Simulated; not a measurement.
# Ti (Im-3m): notebook

One crystal, Ti, is run at these levels: PBEsol-PBE, PBE+D3(BJ)+ATM+U, RPBE-LYP, PBE-PBEsol, revPBE-LDA; tasks: band structure, projected density of states, density of states.

All numbers are computed with an electronic-structure code; they aren't measurements. Logs are shortened: lines on timing, memory, paths and dates and some standing lists are left out, and cuts for length are marked.

**1. The crystal as given**

Symmetry: Im-3m, No. 229, cubic system. The conventional cell has a = 3.282 Å, b = 3.282 Å, c = 3.282 Å, α = 90.00°, β = 90.00°, γ = 90.00°. Ti (site symmetry m-3m) is surrounded by 8 Ti at 2.84 Å.

This isn't the form of Ti at room conditions, which is hcp.

**2. Band structure, PBEsol-PBE, collinear spin, random start (cell strained at random at fixed volume)**

The input, input.yaml:

```yaml
crystal:
  lattice:
    - [-1.636057, 1.712405, 1.671332]
    - [1.652956, -1.660974, 1.6368]
    - [1.575155, 1.600072, -1.6199]
  atoms:
    - { symbol: Ti, position: [0.0, 0.0, 0.0], spin: 1.0 }
kpoints:
  mp_grid: { grid: [11, 11, 11] }
  band_path:
    path: [[0.5, 0.0, -0.5], [0.0, 0.0, 0.0], [-0.5, 0.0, 0.0]]
    npoints: 12
scf:
  occupations: { method: tetrahedron }
hamiltonian:
  xc: { exchange: pbesol, correlation: pbe }
  pseudopotentials: { kind: all_electron, lapw: { basis_error: 0.001 } }
magnetization:
  spin_polarized: true
  initial_magnetization: 1.0
  spin_locking: { lock_magnetization: hard }
output:
  forces: true
  stress: true
  eigenvalues: true
```

Potentials or basis: all-electron LAPW, scalar-relativistic.

The run is started by

```sh
> dft run input.yaml --threads 1 --pin off --max-ram 2560MiB --backend cpu --events-out ev --progress --plain --runs-dir out
```

Output:

```text
Warning: output.forces, output.stress, relax.cell or npt_langevin: where a Kohn–Sham band that disperses or a degenerate level is filled in part under the method tetrahedron, the forces or the stress that this run publishes need not agree with its energy (scf.occupations.method in the input reference, under Limitations); prefer a smearing scheme for the forces or the stress
Warning: RAYON_NUM_THREADS=1 ignored (pool sized by the plan → 1); use --threads N
LAPW: plane waves up to 7.910 Å⁻¹, error target 1.0e-3 eV per atom; small_component_spin mean_spin; Ti in spheres of 1.384 Å, 12 of its electrons in bands, Dirac shells [] (how accurate: hamiltonian.pseudopotentials.lapw.basis_error, Limitations)
Engine: dft, x86_64-unknown-linux-gnu
Pseudopotentials: kind: all_electron
Pseudopotential: Ti, LAPW, valence charge 12, lapw/all_electron/scalar/gaussian/Ti, Koelling and Harmon's equation, gaussian nucleus
Functional definition: unnamed
  exchange = pbe_x(mu = 0.12345679012345678)
  correlation = pbe_c
davidson cushion auto → on  (no smearing: the cushion is to keep the highest requested band from converging to the state above it; pin scf.eigensolver.cushion to override)
Crystal: 1 atoms, lattice volume = 17.676 Å³
Basis set: ecut = 238.40346441045605 eV, 141 PW (Γ), exchange–correlation at level 2
Bands: 11, of which v1, the nominal top of the filled ones, is band 6 counted from 1 (5 counted from 0)
Symmetry: 2 space group operations
Space group: P-1 (ITA 2), of the structure as read, at distance tolerance 2.6e-5 Å
Magnetic group: BNS 2.4 (UNI 4), of the structure as read, at distance tolerance 2.6e-5 Å
k-points: 666 of 1331
Non-local potential: Ti, projectors of the file, none
Initial density: superposition of atomic densities (chi_scale 0.1, normalization cell)
Starting moments: Σ|m| = 1 μB on 1 of 1 site
Initial wavefunctions: plane waves of lowest kinetic energy (no species holds an atomic orbital)
Functional: x = pbesol(κ = 0.804, μ = 0.12345679012345678), c = pbe(β = 0.06672455060314922)
iter 1 solved again at ethr=8.16e-4 eV; its pass at ethr=1.00e-1 eV (dr2=9.79e-2 eV) is discarded
SCF iter   1: F=—  HF=-23203.871749 eV  |F-HF|=—  |Δ(HF+E_count)|=         —  Δρ=1.89e-2 (↑1.89e-2 ↓8.71e-3)  dr2=9.85e-2  dr2_m=6.78e-3  M=1.000 μB ∫|m|=1.000 μB  β_m=0.30  ethr=8.16e-4  ⟨swp⟩=2.8  Hψ=102596  notcnv=0
preconditioner: auto → none  [metal: no gap  n_scr=0 (ndim 8)  ℏωp=17.7 eV  f_vac=0.000]
SCF iter   2: F=—  HF=-23203.704758 eV  |F-HF|=—  |Δ(HF+E_count)|=   1.67e-1  Δρ=8.48e-3 (↑8.48e-3 ↓3.14e-3)  dr2=1.37e-2  dr2_m=2.67e-3  M=1.000 μB ∫|m|=1.000 μB  β_m=0.38  ethr=8.16e-4  ⟨swp⟩=2.1  Hψ=46716  notcnv=0
iter 3 solved again at ethr=7.83e-6 eV; its pass at ethr=1.14e-4 eV (dr2=9.39e-4 eV) is discarded
SCF iter   3: F=—  HF=-23203.706234 eV  |F-HF|=—  |Δ(HF+E_count)|=   1.48e-3  Δρ=3.27e-3 (↑3.27e-3 ↓1.54e-3)  dr2=9.41e-4  dr2_m=7.84e-4  M=1.000 μB ∫|m|=1.000 μB  β_m=0.64  ethr=7.83e-6  ⟨swp⟩=2.0  Hψ=81278  notcnv=0
SCF iter   4: F=—  HF=-23203.712738 eV  |F-HF|=—  |Δ(HF+E_count)|=         —  Δρ=2.92e-4 (↑2.55e-4 ↓2.92e-4)  dr2=2.34e-6  dr2_m=1.14e-5  M=1.000 μB ∫|m|=1.000 μB  β_m=0.74  ethr=7.83e-6  ⟨swp⟩=3.0  Hψ=54421  notcnv=0
the basis was enlarged: its passes take 439.4 KiB over the memory plan, 2 of 2 planned eigensolver slots
SCF iter   5: F=—  HF=-23203.712820 eV  |F-HF|=—  |Δ(HF+E_count)|=   8.21e-5  Δρ=1.33e-4 (↑1.10e-4 ↓1.33e-4)  dr2=3.27e-6  dr2_m=1.53e-6  M=1.000 μB ∫|m|=1.000 μB  β_m=0.83  ethr=1.95e-8  ⟨swp⟩=3.5  Hψ=60849  notcnv=0
SCF iter   6: F=—  HF=-23203.712807 eV  |F-HF|=—  |Δ(HF+E_count)|=   1.26e-5  Δρ=5.65e-5 (↑5.65e-5 ↓4.08e-5)  dr2=1.03e-7  dr2_m=3.72e-7  M=1.000 μB ∫|m|=1.000 μB  β_m=0.92  ethr=1.95e-8  ⟨swp⟩=3.0  Hψ=53977  notcnv=0
SCF iter   7: F=—  HF=-23203.712803 eV  |F-HF|=—  |Δ(HF+E_count)|=   4.81e-6  Δρ=2.57e-5 (↑6.99e-6 ↓2.57e-5)  dr2=1.42e-7  dr2_m=3.01e-8  M=1.000 μB ∫|m|=1.000 μB  β_m=0.89  ethr=8.60e-10  ⟨swp⟩=3.4  Hψ=58295  notcnv=0
iter 8 did not close the SCF: its close was put off for a magnetic moment that had not settled (scf_convergence_deferred on its scf_iter line)
SCF iter   8: F=-23203.712803 eV  HF=-23203.712803 eV  |F-HF|=3.35e-10  |Δ(HF+E_count)|=   1.50e-9  Δρ=2.94e-6 (↑2.94e-6 ↓2.20e-6)  dr2=4.93e-10  dr2_m=9.90e-10  M=1.000 μB ∫|m|=1.000 μB  β_m=0.95  ethr=8.60e-10  ⟨swp⟩=3.0  Hψ=53606  notcnv=0
SCF iter   9: F=-23203.712802 eV  HF=-23203.712802 eV  |F-HF|=8.00e-11  |Δ(HF+E_count)|=   2.14e-7  Δρ=9.01e-7 (↑6.00e-7 ↓9.01e-7)  dr2=1.96e-10  dr2_m=5.56e-11  M=1.000 μB ∫|m|=1.000 μB  ethr=4.11e-12  ⟨swp⟩=3.3  Hψ=58077  notcnv=0
SCF 1 converged in 9 iterations: F = -23203.712802 eV  dr2 = 1.96e-10
NSCF: frozen V_eff on 25 k-points
this state was not tested for a lower state beside it, because cold or Methfessel-Paxton smearing, or corrected tetrahedra, fill the levels in a way that the test cannot read (fill_not_monotonic; see scf.lower_state_search)
SCF converged after 9 iterations
Magnetization: 1.0000 μB (6.5000 up, 5.5000 down)
Absolute magnetization: 1.0000 μB (∫|ρ↑−ρ↓|)
Spin contamination: 0.0009 ħ² per cell (⟨S²⟩ above its minimum at these occupations)
Per-site moments (μB) at R_I (Å): [(0.8046489322471935, 1.384324696446036)]
Free energy (F): -23203.712802 eV
Harris-Foulkes:  -23203.712802 eV  (|F-HF|=8.00e-11)
Internal energy: -23203.712797 eV  (E = F + TS)
E sigma→0 (E₀):  -23203.712802 eV
Entropy (-TS):   -0.000006 eV (-0.006 meV/atom)
Fermi energy:    13.204725 (↑ 13.238630, ↓ 13.170821) eV
--- Per-component energies (eV) ---
  E_band       = -155.288843
  E_kinetic    = 23425.893144
  E_xc         = -1117.752528
  E_electrostatic = -45511.853413  (all electrons and nuclei)
  E_smearing   = -0.000006  (= −TS)
  E_closure    = 0.000000  (closes the sum)
  E_atoms      = -23196.481226  (free atoms, spherical and without spin; not in F)
  Σ components = -23203.712802   (vs F -23203.712802, Δ=0.00e0)
  Basis errors (estimates in eV, not in F): energy 1.7e-4 per atom: plane waves 1.1e-4 (5.8e-5 summed), levels above the bands 0.0e0, relativity 8.6e-9, radial functions 5.9e-5, core shells 9.2e-8; eigenvalues (radial functions only) 6.7e-7; not estimated: angular momenta, meshes, grids; target (lapw.basis_error) 1.0e-3; muffin-tin radii Ti 1.384 Å
--- Forces (eV/Å), atoms counted from 1 ---
  atom   1  Ti     0.00000000     0.00000000     0.00000000
  max |Σ_I F_I| component: 0.00e0 eV/Å
--- Stress (GPa, compression-positive) ---
       -4.306853       0.733300       0.137010
        0.733300      -4.721766      -0.778917
        0.137010      -0.778917      -4.553471
  P = ⅓ Tr σ = -4.5274 GPa (-45.274 kbar)
--- Band table (eV; the first three rows and the last of 1332) ---
  k-point 0 ↑: bands = ["-43.4395", "-19.4219", "-19.4083", "-19.3838", "6.8894", "13.4415", "13.8043", "14.0557", "15.6107", "15.8222", "29.4984"]
  k-point 1 ↑: bands = ["-43.4281", "-19.4514", "-19.4273", "-19.4135", "7.1798", "13.6122", "13.7494", "14.0171", "15.5263", "15.7064", "29.5555"]
  k-point 2 ↑: bands = ["-43.3975", "-19.6037", "-19.4794", "-19.4163", "7.9935", "13.4477", "13.6653", "14.3995", "15.2792", "15.6664", "28.6447"]
  k-point 665 ↓: bands = ["-42.7251", "-19.2918", "-18.9628", "-18.7959", "11.1006", "13.3257", "13.3855", "16.2081", "16.4838", "17.7372", "23.7388"]
```

It took 42 s on 1 thread of Intel Xeon Platinum 8559C (Emerald Rapids), shared host; peak memory 0.78 GiB.

What came out:

* Free energy: -23203.7128 eV
* Pressure: -4.5 GPa
* Absolute moment: 1.00 μB per cell
* Site moments: Ti +0.80 μB

Stress tensor (GPa, compression positive):
```
-4.31  0.73  0.14
 0.73 -4.72 -0.78
 0.14 -0.78 -4.55
```

Caveat: the total moment is fixed, so each spin has its own Fermi level; with tetrahedron occupations forces and stress needn't match the slope of the energy.

**3. Projected density of states, PBE+D3(BJ)+ATM+U, collinear spin, random start**

The input, input.yaml:

```yaml
crystal:
  lattice: { a: 2.8422953752, b: 2.8422953752, c: 2.8422953752, alpha: 109.4712206345, beta: 109.4712206345, gamma: 109.4712206345 }
  atoms:
    - { symbol: Ti, position: [0.0, 0.0, 0.0], spin: -0.93 }
kpoints:
  mp_grid: { grid: [11, 11, 11] }
  band_path:
    path:
      - [0.0, 0.0, 0.0]
      - [0.5, -0.5, 0.5]
      - [0.0, 0.0, 0.5]
      - [0.0, 0.0, 0.0]
      - [0.25, 0.25, 0.25]
      - [0.5, -0.5, 0.5]
    npoints: 12
scf:
  occupations: { method: tetrahedron }
hamiltonian:
  xc: pbe
  dispersion: d3bjatm
  pseudopotentials: { kind: all_electron, lapw: { basis_error: 0.001 } }
  hubbard:
    occupation_matrices:
      s0_down:
        matrix:
          - [0.91247, 0.114583, -0.030187, -0.057387, -0.207207]
          - [0.114583, 0.237104, 0.160003, 0.348117, -0.037011]
          - [-0.030187, 0.160003, 0.94493, -0.075385, -0.015551]
          - [-0.057387, 0.348117, -0.075385, 0.8166, 0.001566]
          - [-0.207207, -0.037011, -0.015551, 0.001566, 0.068896]
      s0_up:
        matrix:
          - [0.02, 0.0, 0.0, 0.0, 0.0]
          - [0.0, 0.02, 0.0, 0.0, 0.0]
          - [0.0, 0.0, 0.02, 0.0, 0.0]
          - [0.0, 0.0, 0.0, 0.02, 0.0]
          - [0.0, 0.0, 0.0, 0.0, 0.02]
    sites:
      - { site: 0, l: d, u_eff: 6, starting_ns: [{ spin: down, occupation_matrix: s0_down }, { spin: up, occupation_matrix: s0_up }] }
    double_counting: fll
    projectors: ortho-atomic
magnetization:
  spin_polarized: true
output:
  forces: true
  stress: true
  eigenvalues: true
  fatbands: true
  dos: { projected: true, de: 0.2, e_range: [-10, 10] }
  populations: true
```

Potentials or basis: all-electron LAPW, scalar-relativistic.

The run is started by

```sh
> dft run input.yaml --threads 1 --pin off --max-ram 2560MiB --backend cpu --events-out ev --progress --plain --runs-dir out
```

Output:

```text
Warning: output.forces, output.stress, relax.cell or npt_langevin: where a Kohn–Sham band that disperses or a degenerate level is filled in part under the method tetrahedron, the forces or the stress that this run publishes need not agree with its energy (scf.occupations.method in the input reference, under Limitations); prefer a smearing scheme for the forces or the stress
Warning: crystal.symmetry: narrowed to the stabiliser of the occupation matrices — unitary ops 48 → 2; lowered by the specified shell (site 0, l: d); largest admitted image defect 4.4e-16, smallest excluded 3.7e-1 — at a splitting's scale: the group the occupation matrices' own texture admits
Warning: RAYON_NUM_THREADS=1 ignored (pool sized by the plan → 1); use --threads N
Ti: projections on atomic orbitals take those of the free atom 1s2 2s2 2p6 3s2 3p6 3d2 4s2, of charge +0.00 (hamiltonian.pseudopotentials.projection_atoms)
LAPW: plane waves up to 7.726 Å⁻¹, error target 1.0e-3 eV per atom; small_component_spin mean_spin; Ti in spheres of 1.421 Å, 12 of its electrons in bands, Dirac shells [] (how accurate: hamiltonian.pseudopotentials.lapw.basis_error, Limitations)
[... 3 set-up lines as earlier in the session ...]
Functional definition: PBE
  parameter kappa = 0.804
  parameter beta = 0.06672455060314922
  exchange = pbe_x(kappa = kappa, mu = beta*pi^2/3)
  correlation = pbe_c(beta = beta)
[... 88 lines left out ...]
--- Forces (eV/Å), atoms counted from 1 ---
  atom   1  Ti     0.00000000     0.00000000     0.00000000
  max |Σ_I F_I| component: 0.00e0 eV/Å
--- Stress (GPa, compression-positive) ---
       35.268763      -0.001277       0.006579
       -0.001277      34.617892       0.000306
        0.006579       0.000306      34.629931
  P = ⅓ Tr σ = 34.8389 GPa (348.389 kbar)
--- Band table (eV; the first three rows and the last of 1332) ---
  k-point 0 ↑: bands = ["-41.1542", "-17.1144", "-17.1138", "-17.0969", "8.3327", "18.9548", "18.9552", "19.0830", "20.1621", "20.1623", "31.4085"]
  k-point 1 ↑: bands = ["-41.1436", "-17.1696", "-17.1275", "-17.1003", "8.6133", "18.8509", "18.9625", "19.1533", "20.0188", "20.1730", "31.0195"]
  k-point 2 ↑: bands = ["-41.1117", "-17.3173", "-17.1696", "-17.1035", "9.4307", "18.4363", "18.5446", "19.6688", "20.0026", "20.2290", "29.7086"]
  k-point 665 ↓: bands = ["-42.8193", "-19.4294", "-19.0662", "-18.9235", "9.6841", "10.9782", "11.7840", "16.0347", "17.6598", "18.6519", "23.6111"]
Occupation matrices written to <dir>
--- Löwdin populations: 1 site ---
  site symbol       q [e]    m [muB]
     0     Ti     21.8295    -2.5139
  spilling = 0.007750 (of n_electrons = 22.000000)
```

dos.tsv:

```text
# E-E_F[eV]	g_bin_mean(E)[states/eV]	N(E)	g_bin_mean_up(E)	g_bin_mean_dn(E)	N_up(E)	N_dn(E)
# format = dft-dos/2
# fermi_ev = 14.608285
# fermi_mp_grid = 11 11 11
# fermi_mp_shift = 0 0 0
# levels_not_solved_further = tetrahedron_occupations
[... 4 lines left out ...]
-9.800000	0.000000e0	8.000000e0	0.000000e0	0.000000e0	4.000000e0	4.000000e0
-9.600000	0.000000e0	8.000000e0	0.000000e0	0.000000e0	4.000000e0	4.000000e0
-9.400000	0.000000e0	8.000000e0	0.000000e0	0.000000e0	4.000000e0	4.000000e0
-9.200000	0.000000e0	8.000000e0	0.000000e0	0.000000e0	4.000000e0	4.000000e0
-9.000000	0.000000e0	8.000000e0	0.000000e0	0.000000e0	4.000000e0	4.000000e0
[... 93 lines left out ...]
9.800000	5.031264e-1	2.099791e1	3.975865e-1	1.055399e-1	1.030755e1	1.069036e1
10.000000	4.147158e-1	2.108891e1	3.140901e-1	1.006256e-1	1.037795e1	1.071096e1
```

Run time: 2.7 min. Hardware: 1 thread of Intel Xeon Platinum 8559C (Emerald Rapids), shared host; peak memory 0.88 GiB.

What came out:

* Free energy: -23229.0631 eV
* Pressure: 34.8 GPa
* Band gap along the path: none (metal or under the smearing width)
* Net moment: -2.63 μB per cell
* Absolute moment: 2.63 μB per cell
* Site moments: Ti -2.29 μB

Stress tensor (GPa, compression positive):
```
35.27  0.00  0.01
 0.00 34.62  0.00
 0.01  0.00 34.63
```

Levels at the corners of the path, in eV from the Fermi level:
Spin up:
```csv
point,band 2,band 3,band 4,band 5,band 6,band 7,band 8,band 9
Γ,-31.72,-31.72,-31.71,-6.28,4.35,4.35,4.47,5.55
H,-32.18,-32.18,-32.16,0.37,0.37,7.40,7.40,7.50
N,-32.40,-31.93,-31.72,-0.30,0.68,2.90,5.64,5.99
Γ,-31.72,-31.72,-31.71,-6.28,4.35,4.35,4.47,5.55
P,-32.03,-32.03,-32.01,1.98,1.98,2.03,6.03,6.03
H,-32.18,-32.18,-32.16,0.37,0.37,7.40,7.40,7.50
```
Spin down:
```
point  band 5  band 6  band 7  band 8  band 9  band 10
    Γ   -7.89   -2.59   -2.39   -2.39    3.86     3.87
    H   -2.41   -2.41    0.49    1.70    1.70     6.17
    N   -5.14   -3.93   -0.86    0.52    3.40     4.22
    Γ   -7.89   -2.59   -2.39   -2.39    3.86     3.87
    P   -4.18   -3.91   -3.91    4.10    4.10     7.20
    H   -2.41   -2.41    0.49    1.70    1.70     6.17
```

States per cell in windows of 0.5 eV (zero at the Fermi level; states under -8 eV left out):
```tsv
from (eV)	up	down
-8.0	0.00	0.01
-7.5	0.00	0.01
-7.0	0.00	0.03
-6.5	0.00	0.03
-6.0	0.02	0.07
-5.5	0.02	0.09
-5.0	0.03	0.33
-4.5	0.03	0.18
-4.0	0.05	0.45
-3.5	0.04	0.39
-3.0	0.06	0.64
-2.5	0.05	0.32
-2.0	0.08	0.27
-1.5	0.06	0.16
-1.0	0.12	0.18
-0.5	0.10	0.11
0.0	0.17	0.22
0.5	0.15	0.14
1.0	0.27	0.21
1.5	0.25	0.17
2.0	0.35	0.26
2.5	0.26	0.22
3.0	0.42	0.34
3.5	0.21	0.14
4.0	0.18	0.74
4.5	0.15	0.13
5.0	0.54	0.11
5.5	0.78	0.03
6.0	0.75	0.01
6.5	0.14	0.04
7.0	0.28	0.26
7.5	0.31	0.10
```

Caveat: the pressure on the cell as given is tens of GPa; the program warned that the printed levels may be off, so bands, gaps and densities of states are rough; the typed start of the occupations wasn't kept; pairwise dispersion overbinds metals, which lowers pressure and volume; the U is typed as a test and isn't derived for this compound; with tetrahedron occupations forces and stress needn't match the slope of the energy. The state reached can hang on the start; a lower one may exist.

**4. Density of states, RPBE-LYP**

The input, input.yaml:

```yaml
crystal:
  lattice: { a: 3.282, b: 3.282, c: 3.282, alpha: 90.0, beta: 90.0, gamma: 90.0 }
  space_group: 229
  setting: { hermann_mauguin: Im-3m }
  reduce_to_primitive: true
  atoms:
    - { symbol: Ti, position: [0.0, 0.0, 0.0] }
kpoints:
  mp_grid: { grid: [11, 11, 11] }
scf:
  occupations: { method: fermi_dirac, width: 0.025 }
hamiltonian:
  xc: { exchange: rpbe, correlation: lyp }
  pseudopotentials:
    kind: all_electron
    lapw: { basis_error: 0.002, muffin_tin_radii: { Ti: 0.995 } }
output:
  forces: true
  stress: true
  eigenvalues: true
  dos: { projected: false, de: 0.1, e_range: [-14, 10] }
```

The run is started by

```sh
> dft run input.yaml --threads 1 --pin off --max-ram 2560MiB --backend cpu --events-out ev --progress --plain --runs-dir out
```

Run time: 2.8 s. Hardware: 1 thread of Intel Xeon Platinum 8559C (Emerald Rapids), shared host; peak memory 0.26 GiB.

Results (log left out):

| Item | Value |
| --- | --- |
| Free energy | -23238.3135 eV |
| Pressure | 2.8 GPa |
| Band gap on the k mesh | none (metal or under the smearing width) |

Levels at points of the mesh, in eV from the Fermi level:
| k point | band 7 | band 8 | band 9 | band 10 | band 11 | band 12 | band 13 | band 14 |
| --- | --- | --- | --- | --- | --- | --- | --- | --- |
| (0.00, 0.00, 0.00) | -32.45 | -32.45 | -5.78 | 0.95 | 0.95 | 0.95 | 2.66 | 2.66 |

States per cell in windows of 1 eV (zero at the Fermi level; states under -8 eV left out):
```
from (eV)  total
     -8.0   0.00
     -7.0   0.00
     -6.0   0.03
     -5.0   0.12
     -4.0   0.21
     -3.0   0.56
     -2.0   1.19
     -1.0   1.74
      0.0   1.89
      1.0   0.60
      2.0   2.39
      3.0   1.99
      4.0   0.52
      5.0   0.39
      6.0   0.28
      7.0   0.09
```

(Continued in part 2 of 2.)
